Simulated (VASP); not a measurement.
# Precision mode: 23 tests in VASP, optical spectrum of independent particles

In 23 series on 22 materials only this choice changed; each option is compared with the first row's run of the same material. Wanted: ε at zero frequency, electronic within 1 %; spectrum (imaginary part of ε) within 10 %.

| Precision mode | Runs | Within half of the tolerance | Further off | No result | Median time against the first row |
|---|---|---|---|---|---|
| Accurate | 23 | 23 | 0 | 0 | 1 |
| Normal | 23 | 23 | 0 | 0 | 0.61 |
| Single | 23 | 23 | 0 | 0 | 0.93 |

Times are compared on one kind of processor with the same number of cores, for runs of at least five seconds.

«Normal» saves the most among those that agree in at least nine runs of ten: its median run takes 0.61 of the first row's time. All of them give the same answer within the tolerance, so only the time decides.

Materials: AlN, BaZrO₃, CdS, GaN, HfO₂, I, InP, KBr, LiCl, LiF, MgO, MgSe, MoSe₂, MoS₂, PbS, PbTe, SiC, SnO, SrO, TiO₂, WS₂, ZnSe.

Time and hardware: 23 timed runs behind this (inputs of 2 to 6 atoms) needed 3 to 22 min of wall time each (median 9.8 min), on 4 MPI ranks of various AMD EPYC and Intel Xeon processors. Launch command: `mpirun -np 4 vasp_std > vasp.out`. The hosts were shared with other jobs, which can slow a run.
